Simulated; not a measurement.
# TiSe2 (P-3m1) in the unnamed code: convergence with smearing width

Aim: find how far smearing width must go before the results for TiSe2 settle, at PBE. This setting moves, with any that are tied to it; all else stays.

The COD entry that gives the cell may itself be a prediction, so a difference from it is no test against experiment.

Program: the unnamed code. These are calculated values, not measurements. Logs are shortened: lines on timing, memory, paths and dates and some standing lists are left out, and cuts for length are marked.

## 1. The crystal as given

The structure is trigonal, space group P-3m1 (No. 164). Conventional cell: a = 3.536 Å, b = 3.536 Å, c = 6.004 Å, α = 90.00°, β = 90.00°, γ = 120.00°. Around Se (site symmetry 3m) lie 3 Ti at 2.55 Å. Ti (site symmetry -3m) has 6 Se at 2.55 Å as nearest neighbours.

## 2. With smearing width 0.3 eV

Contents of input.yaml:

```yaml
crystal:
  lattice:
    - [3.536, 0.0, 0.0]
    - [-1.768, 3.0622658278, 0.0]
    - [0.0, 0.0, 6.004]
  atoms:
    - { symbol: Se, position: [0.6666666667, 0.3333333333, 0.7448] }
    - { symbol: Se, position: [0.3333333333, 0.6666666667, 0.2552] }
    - { symbol: Ti, position: [0.0, 0.0, 0.0] }
hamiltonian:
  xc: pbe
  pseudopotentials: { kind: paw, source: jth }
kpoints:
  mp_grid: { grid: [7, 7, 4] }
scf:
  occupations: { method: fermi_dirac, width: 0.3 }
output:
  forces: true
  stress: true
  eigenvalues: true
```

Potentials or basis: JTH PAW.

Command:

```sh
$ dft run input.yaml --threads 2 --pin off --max-ram 5632MiB --backend cpu --events-out ev --progress --plain --runs-dir out
```

It took 2.4 s on 2 threads of AMD EPYC 9R14 (Zen 4), shared host; peak memory 0.64 GiB.

What came out:

```
Free energy            : -7654.6123 eV
Pressure               : 1.9 GPa
Largest force          : 0.149 eV/Å
Band gap on the k mesh : none (metal or under the smearing width)
```

## 3. With smearing width 0.2 eV

input.yaml, as its differences from that of step 2:

```diff
@@ -15,3 +15,3 @@
 scf:
-  occupations: { method: fermi_dirac, width: 0.3 }
+  occupations: { method: fermi_dirac, width: 0.2 }
 output:
```

Potentials or basis: JTH PAW.

Command:

```sh
$ dft run input.yaml --threads 2 --pin off --max-ram 5632MiB --backend cpu --events-out ev --progress --plain --runs-dir out
```

Run time: 2.7 s. Hardware: 2 threads of AMD EPYC 9R14 (Zen 4), shared host; peak memory 0.61 GiB.

Results:

```yaml
Free_energy: -7654.5140 eV
Pressure: 1.6 GPa
Largest_force: 0.111 eV/Å
Band_gap_on_the_k_mesh: none (metal or under the smearing width)
```

## 4. With smearing width 0.15 eV

input.yaml, as its differences from that of step 3:

```diff
@@ -15,3 +15,3 @@
 scf:
-  occupations: { method: fermi_dirac, width: 0.2 }
+  occupations: { method: fermi_dirac, width: 0.15 }
 output:
```

Command:

```sh
$ dft run input.yaml --threads 2 --pin off --max-ram 5632MiB --backend cpu --events-out ev --progress --plain --runs-dir out
```

It took 2.6 s on 2 threads of AMD EPYC 9R14 (Zen 4), shared host; peak memory 0.63 GiB.

What came out:

```yaml
Free_energy: -7654.4845 eV
Pressure: 1.6 GPa
Largest_force: 0.098 eV/Å
Band_gap_on_the_k_mesh: none (metal or under the smearing width)
```

## 5. With smearing width 0.1 eV

input.yaml, as its differences from that of step 4:

```diff
@@ -15,3 +15,3 @@
 scf:
-  occupations: { method: fermi_dirac, width: 0.15 }
+  occupations: { method: fermi_dirac, width: 0.1 }
 output:
```

Command:

```sh
$ dft run input.yaml --threads 2 --pin off --max-ram 5632MiB --backend cpu --events-out ev --progress --plain --runs-dir out
```

Wall time 2.4 s (2 threads of AMD EPYC 9R14 (Zen 4), shared host); peak memory 0.63 GiB.

Results:

```
Free energy            : -7654.4649 eV
Pressure               : 1.5 GPa
Largest force          : 0.092 eV/Å
Band gap on the k mesh : none (metal or under the smearing width)
```

## 6. With smearing width 0.05 eV

input.yaml, as its differences from that of step 5:

```diff
@@ -15,3 +15,3 @@
 scf:
-  occupations: { method: fermi_dirac, width: 0.1 }
+  occupations: { method: fermi_dirac, width: 0.05 }
 output:
```

Potentials or basis: JTH PAW.

Command:

```sh
$ dft run input.yaml --threads 2 --pin off --max-ram 5632MiB --backend cpu --events-out ev --progress --plain --runs-dir out
```

Wall time 2.5 s (2 threads of AMD EPYC 9R14 (Zen 4), shared host); peak memory 0.62 GiB.

The run converged. Its results:

| Property | Result |
| --- | --- |
| Free energy | -7654.4526 eV |
| Pressure | 1.5 GPa |
| Largest force | 0.094 eV/Å |
| Band gap on the k mesh | none (metal or under the smearing width) |

## 7. With smearing width 0.025 eV

input.yaml, as its differences from that of step 6:

```diff
@@ -15,3 +15,3 @@
 scf:
-  occupations: { method: fermi_dirac, width: 0.05 }
+  occupations: { method: fermi_dirac, width: 0.025 }
 output:
```

Command:

```sh
$ dft run input.yaml --threads 2 --pin off --max-ram 5632MiB --backend cpu --events-out ev --progress --plain --runs-dir out
```

Run time: 2.9 s. Hardware: 2 threads of AMD EPYC 9R14 (Zen 4), shared host; peak memory 0.64 GiB.

The run converged. Its results:

- Free energy: -7654.4491 eV
- Pressure: 1.5 GPa
- Largest force: 0.095 eV/Å
- Band gap on the k mesh: none (metal or under the smearing width)

## 8. With smearing width 0.01 eV

input.yaml, as its differences from that of step 7:

```diff
@@ -15,3 +15,3 @@
 scf:
-  occupations: { method: fermi_dirac, width: 0.025 }
+  occupations: { method: fermi_dirac, width: 0.01 }
 output:
```

Command:

```sh
$ dft run input.yaml --threads 2 --pin off --max-ram 5632MiB --backend cpu --events-out ev --progress --plain --runs-dir out
```

Wall time 2.5 s (2 threads of AMD EPYC 9R14 (Zen 4), shared host); peak memory 0.63 GiB.

It converged, with:

| Quantity | Value |
| --- | --- |
| Free energy | -7654.4480 eV |
| Pressure | 1.5 GPa |
| Largest force | 0.096 eV/Å |
| Band gap on the k mesh | none (metal or under the smearing width) |

## 9. With smearing width 0.005 eV

input.yaml, as its differences from that of step 8:

```diff
@@ -15,3 +15,3 @@
 scf:
-  occupations: { method: fermi_dirac, width: 0.01 }
+  occupations: { method: fermi_dirac, width: 0.005 }
 output:
```

Potentials or basis: JTH PAW.

Command:

```sh
$ dft run input.yaml --threads 2 --pin off --max-ram 5632MiB --backend cpu --events-out ev --progress --plain --runs-dir out
```

Output:

```text
Warning: the checks of this Se dataset prove no rule for summing its radial tables, as where they were carried onto another mesh than they were made on, and Gregory's rule is taken, under which a leading mesh point left out moves its sums only by what lay on the interval it spanned. That does not make them correct, and they differ from Quantum ESPRESSO's on this file; a re-export a fraction of a mesh step off can move them. hamiltonian.pseudopotentials.radial_quadrature: simpson_from_first_knot sums it by `pw.x`'s rule; on a PAW file no value gives `pw.x`'s numbers. What more to know: hamiltonian.pseudopotentials.radial_quadrature, in the input reference
Warning: the checks of this Ti dataset prove no rule for summing its radial tables, as where they were carried onto another mesh than they were made on, and Gregory's rule is taken, under which a leading mesh point left out moves its sums only by what lay on the interval it spanned. That does not make them correct, and they differ from Quantum ESPRESSO's on this file; a re-export a fraction of a mesh step off can move them. hamiltonian.pseudopotentials.radial_quadrature: simpson_from_first_knot sums it by `pw.x`'s rule; on a PAW file no value gives `pw.x`'s numbers. What more to know: hamiltonian.pseudopotentials.radial_quadrature, in the input reference
Warning: RAYON_NUM_THREADS=2 ignored (pool sized by the plan → 2); use --threads N
Engine: dft, x86_64-unknown-linux-gnu
Pseudopotentials: kind: paw
Pseudopotential: Se, paw, valence charge 6, recommended cutoff 270 eV (normal), Se.paw
Pseudopotential: Ti, paw, valence charge 12, recommended cutoff 1230 eV (normal), Ti.paw
Functional definition: PBE
  parameter kappa = 0.804
  parameter beta = 0.06672455060314922
  exchange = pbe_x(kappa = kappa, mu = beta*pi^2/3)
  correlation = pbe_c(beta = beta)
Crystal: 3 atoms, lattice volume = 65.012 Å³
Basis set: ecut = 1230 eV, 6365 PW (Γ), exchange–correlation on 100×100×180 points (8 copies of the dense FFT grid, shifted against one another)
Bands: 16, of which v1, the nominal top of the filled ones, is band 12 counted from 1 (11 counted from 0)
Symmetry: 12 space group operations
Space group: P-3m1 (ITA 164), of the structure as read, at distance tolerance 4.0e-5 Å
k-points: 28 of 196
Non-local potential: Se, projectors of the file, l = 0: 2, l = 1: 2
Non-local potential: Ti, projectors of the file, l = 0: 2, l = 1: 2, l = 2: 2
PAW form: soft (Blöchl's): semilocal exchange-correlation on the pseudo side does not see the compensation charge
PAW one-centre angular grid: Se, 110 points (default); XC on 96 Gauss nodes
PAW one-centre angular grid: Ti, 590 points (default); XC on 64 Gauss nodes
Initial density: superposition of atomic densities (chi_scale 0.1, normalization cell, long waves kept (reshape's long-wave potential 0.06 eV rms))
Initial wavefunctions: pseudopotential atomic-orbital guess
Functional: x = pbe(κ = 0.804, μ = 0.2195149727645171), c = pbe(β = 0.06672455060314922)
SCF iter   1: F=—  HF=-7655.297401 eV  |F-HF|=—  |Δ(HF+E_count)|=         —  Δρ=5.31e-2  dr2=2.98e0  ethr=3.10e-3  ⟨swp⟩=9.2  Hψ=3288  notcnv=0
preconditioner: auto → Resta (q_TF=auto, 2.311 Å⁻¹)  ε∞=7.4  [insulator: Δε(μ)=0.034 eV  Ē_g=7.269 eV  σ=0.005 eV  W_gap=0.94  n_scr=22 (ndim 8)  ℏωp=18.4 eV  f_vac=0.000  D(μ)=0.61/eV (n_scr^D=2)  ε∞_Penn≈7.4]
SCF iter   2: F=—  HF=-7654.669583 eV  |F-HF|=—  |Δ(HF+E_count)|=   6.28e-1  Δρ=2.82e-2  dr2=8.55e-1  ethr=3.10e-3  ⟨swp⟩=3.3  Hψ=1012  notcnv=0
SCF iter   3: F=—  HF=-7654.446943 eV  |F-HF|=—  |Δ(HF+E_count)|=   2.23e-1  Δρ=4.27e-3  dr2=1.47e-2  ethr=3.10e-3  ⟨swp⟩=2.5  Hψ=777  notcnv=0
SCF iter   4: F=—  HF=-7654.447204 eV  |F-HF|=—  |Δ(HF+E_count)|=   2.61e-4  Δρ=1.89e-3  dr2=3.22e-3  ethr=6.14e-5  ⟨swp⟩=2.7  Hψ=828  notcnv=0
SCF iter   5: F=—  HF=-7654.447558 eV  |F-HF|=—  |Δ(HF+E_count)|=   3.53e-4  Δρ=9.07e-4  dr2=1.18e-3  ethr=1.34e-5  ⟨swp⟩=3.2  Hψ=856  notcnv=0
SCF iter   6: F=—  HF=-7654.447603 eV  |F-HF|=—  |Δ(HF+E_count)|=   4.51e-5  Δρ=4.28e-4  dr2=2.12e-4  ethr=4.90e-6  ⟨swp⟩=2.0  Hψ=561  notcnv=0
SCF iter   7: F=—  HF=-7654.447617 eV  |F-HF|=—  |Δ(HF+E_count)|=   1.42e-5  Δρ=8.17e-5  dr2=9.78e-6  ethr=8.84e-7  ⟨swp⟩=2.0  Hψ=654  notcnv=0
SCF iter   8: F=—  HF=-7654.447665 eV  |F-HF|=—  |Δ(HF+E_count)|=   4.87e-5  Δρ=9.07e-6  dr2=1.10e-7  ethr=4.17e-10  ⟨swp⟩=4.0  Hψ=1894  notcnv=0
SCF iter   9: F=-7654.447666 eV  HF=-7654.447666 eV  |F-HF|=4.58e-8  |Δ(HF+E_count)|=   8.79e-8  Δρ=6.52e-6  dr2=5.91e-8  ethr=4.17e-10  ⟨swp⟩=5.8  Hψ=2061  notcnv=0
SCF 1 converged in 9 iterations: F = -7654.447666 eV  dr2 = 5.91e-8
SCF converged after 9 iterations
Free energy (F): -7654.447666 eV
Harris-Foulkes:  -7654.447666 eV  (|F-HF|=4.58e-8)
Internal energy: -7654.447355 eV  (E = F + TS)
E sigma→0 (E₀):  -7654.447510 eV
Entropy (-TS):   -0.000310 eV (-0.103 meV/atom)
Fermi energy:    7.965916 eV
--- Per-component energies (eV) ---
  E_band       = -210.328994
  E_kinetic    = 395.237421
  E_local      = -1546.416928  (includes V_loc(G=0)·N_el)
  E_nonlocal   = 120.222113
  E_hartree    = 624.572002
  E_xc         = -432.567602
  E_vxc        = -294.347045  (∫ρ·V_xc dr)
  E_paw        = -5475.051549  (= ΣΔE_a)
  E_vpaw       = -134.158939  (= ΣTr[D̂ρ^β])
  E_aug_tail   = 0.000001  (compensation charges beyond the density's cutoff)
  E_ewald      = -1340.442813
  E_smearing   = -0.000310  (= −TS)
  E_closure    = -0.000000  (closes the sum)
  Σ components = -7654.447666   (vs F -7654.447666, Δ=0.00e0)
--- Forces (eV/Å), atoms counted from 1 ---
  atom   1  Se    -0.00000000     0.00000000    -0.09563526
  atom   2  Se     0.00000000    -0.00000000     0.09563526
  atom   3  Ti     0.00000000     0.00000000     0.00000000
  max |Σ_I F_I| component: 4.16e-17 eV/Å
--- Stress (GPa, compression-positive) ---
        0.945515      -0.000000      -0.000000
        0.000000       0.945515      -0.000000
       -0.000000      -0.000000       2.512760
  P = ⅓ Tr σ = 1.4679 GPa (14.679 kbar)
--- Band table (eV; the first three rows and the last of 28) ---
  k-point 0: bands = ["-49.6164", "-25.8433", "-25.8345", "-25.8345", "-5.9946", "-4.5632", "2.6143", "5.6551", "5.6551", "8.1457", "8.4360", "8.4360", "8.4398", "8.4398", "8.6277", "11.2849"]
  k-point 1: bands = ["-49.6164", "-25.8433", "-25.8345", "-25.8345", "-5.8500", "-4.7995", "3.1807", "5.6816", "5.6816", "6.7932", "8.3210", "8.3210", "8.4350", "8.4350", "9.0820", "11.4498"]
  k-point 2: bands = ["-49.6164", "-25.8434", "-25.8345", "-25.8345", "-5.5987", "-5.1370", "4.2006", "5.3904", "5.7094", "5.7094", "8.2172", "8.2172", "8.4252", "8.4252", "9.1997", "11.6128"]
  k-point 27: bands = ["-49.6083", "-25.9049", "-25.8819", "-25.8231", "-4.3088", "-4.2513", "3.4915", "3.6125", "4.6043", "4.9837", "5.9196", "5.9282", "8.9667", "9.1421", "9.4521", "11.0227"]
```

Wall time 2.6 s (2 threads of AMD EPYC 9R14 (Zen 4), shared host); peak memory 0.63 GiB.

What came out:

```
Free energy            : -7654.4477 eV
Pressure               : 1.5 GPa
Largest force          : 0.096 eV/Å
Band gap on the k mesh : none (metal or under the smearing width)
```

## 10. Summary

```csv
smearing width,"energy less the tightest run, at zero smearing (meV/atom)",pressure (GPa),largest force (eV/Å),SCF cycles,CPU time (s),peak memory (GiB)
0.3 eV,9.30,1.92,0.149,9,4.2,0.64
0.2 eV,1.41,1.64,0.111,9,4.6,0.61
0.15 eV,-0.26,1.57,0.098,8,4.6,0.63
0.1 eV,-0.60,1.52,0.092,9,4.2,0.63
0.05 eV,-0.19,1.49,0.094,9,4.4,0.62
0.025 eV,-0.15,1.49,0.095,9,5.2,0.64
0.01 eV,-0.05,1.48,0.096,9,4.3,0.63
0.005 eV,0.00,1.47,0.096,9,4.8,0.63
```

Against the tightest run, the energy stays within 1 meV/atom from 0.15 eV on; the pressure stays within 0.1 GPa from 0.15 eV on; the largest force stays within 0.005 eV/Å from 0.15 eV on. Narrower smearing needs a denser k mesh, so at a fixed mesh the narrowest width isn't the most accurate. The tightest run that finished is the yardstick and may itself not be fully converged.

Caveats: this functional lacks dispersion, which binds the layers, so the pressure and a relaxed spacing across them are unreliable.
